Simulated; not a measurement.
Wanted: the native input for a run.

```
Task                : relaxation of cell and atoms
Functional          : LDA
Potentials or basis : built-in PAW
Cutoff              : 420 eV (not typed: the program's choice for these potentials)
k mesh              : 8 × 8 × 5
Occupations         : fermi-dirac, width 0.05 eV
Spin                : no spin polarisation
```

Tl2S:

```
CELL_PARAMETERS angstrom
4.05000 0.00000 0.00000
-2.02500 3.50740 0.00000
0.00000 0.00000 6.06333
ATOMIC_POSITIONS crystal
Tl 0.66667 0.33333 0.27420
Tl 0.33333 0.66667 0.72580
S 0.00000 0.00000 0.00000
```

The cell comes from a database or a generator and needn't be the stable form of this composition.

One way to write it, as run:

input.yaml

```yaml
crystal:
  lattice:
    - [4.05, 0.0, 0.0]
    - [-2.025, 3.5074028853, 0.0]
    - [0.0, 0.0, 6.0633333333]
  atoms:
    - { symbol: Tl, position: [0.6666666667, 0.3333333333, 0.2742] }
    - { symbol: Tl, position: [0.3333333333, 0.6666666667, 0.7258] }
    - { symbol: S, position: [0.0, 0.0, 0.0] }
hamiltonian:
  xc: lda
  pseudopotentials: { kind: paw }
kpoints:
  mp_grid: { grid: [8, 8, 5] }
scf:
  occupations: { method: fermi_dirac, width: 0.05 }
output:
  forces: true
  stress: true
  eigenvalues: true
relax:
  f_tol: 0.01
  max_steps: 40
  cell: { stress_tol: 0.05 }
```

Potentials or basis: built-in PAW.

Launch:

```sh
$ dft run input.yaml --threads 2 --pin off --max-ram 5632MiB --backend cpu --events-out ev --progress --plain --runs-dir out
```

Results of the run:

* Relaxed volume: 27.34 Å³/atom
* Relaxed cell: a = 4.164 Å, b = 4.164 Å, c = 5.462 Å, α = 90.00°, β = 90.00°, γ = 120.00°
* Space group after relaxing (to 0.05 Å): P-3m1 (No. 164)
* Energy gained by relaxing: 10.8 meV/atom
* Ionic steps: 8
* Pressure after relaxing: 0.0 GPa
* Band gap on the k mesh: none (metal or under the smearing width)

Caveat: the plane-wave basis is chosen anew once the cell has moved, so the energies of steps on either side of that aren't comparable; the PAW data sets come from PBE, with cores solved anew for the run's functional, which leaves a small shift of forces and pressure.

Run time: 12 s on 2 threads of Arm Neoverse V2 (shared host), peak memory 0.37 GiB.
